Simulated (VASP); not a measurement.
Crystal: H8N2O.

```
CELL_PARAMETERS angstrom
8.82431 0.00000 0.00000
0.00000 4.44350 0.00000
0.00000 0.00000 8.75880
ATOMIC_POSITIONS crystal
H 0.85347 0.25000 0.30031
H 0.83101 0.55026 0.49836
H 0.58753 0.56542 0.36964
H 0.56845 0.25000 0.58436
H 0.58753 0.93458 0.36964
H 0.83101 0.94974 0.49836
H 0.68184 0.25000 0.17114
H 0.01953 0.25000 0.42619
H 0.35346 0.25000 0.19969
H 0.18184 0.25000 0.32886
H 0.08753 0.56542 0.13036
H 0.33101 0.55026 0.00164
H 0.06845 0.25000 0.91564
H 0.51953 0.25000 0.07380
H 0.33101 0.94974 0.00164
H 0.08753 0.93458 0.13036
H 0.14653 0.75000 0.69969
H 0.16899 0.44974 0.50164
H 0.41247 0.43458 0.63036
H 0.98047 0.75000 0.57381
H 0.16899 0.05026 0.50164
H 0.41247 0.06542 0.63036
H 0.43155 0.75000 0.41564
H 0.31816 0.75000 0.82886
H 0.64653 0.75000 0.80031
H 0.66899 0.05026 0.99836
H 0.93155 0.75000 0.08436
H 0.81816 0.75000 0.67114
H 0.66899 0.44974 0.99836
H 0.48047 0.75000 0.92619
H 0.91247 0.06542 0.86964
H 0.91247 0.43458 0.86964
N 0.63636 0.25000 0.06218
N 0.13636 0.25000 0.43782
N 0.36364 0.75000 0.93782
N 0.86364 0.75000 0.56218
N 0.47800 0.25000 0.65764
N 0.97800 0.25000 0.84236
N 0.52200 0.75000 0.34236
N 0.02200 0.75000 0.15764
O 0.79309 0.25000 0.39387
O 0.29309 0.25000 0.10613
O 0.20691 0.75000 0.60613
O 0.70691 0.75000 0.89387
```

The cell comes from a database or a generator and needn't be the stable form of this composition.

Program: VASP 6.6.1. Alike in all runs: task electric field gradients; potentials or basis VASP PAW PBE potentials, release 64 (H, N, O); no spin polarisation; cell as given; k mesh 3 × 5 × 3; cutoff (eV) 520; smearing fermi-dirac 0.02 eV.

Order these runs on this cell by their band gap on the k mesh, lowest first.
A. level PBE
B. level RPBE
C. level r2SCAN

A (3.91 eV), B (4.15 eV), C (4.37 eV).

Caveats: an odd mesh through Γ misses points on the zone boundary, where band edges often lie.

Run times: 3 timed runs behind this (inputs of 44 atoms) took 12 to 30 min of wall time each, on one MPI rank of Intel Xeon Platinum 8259CL (Skylake/Cascade Lake). Launch command: `mpirun -np 1 vasp_std > vasp.out`. The hosts were shared, so the times are rough.
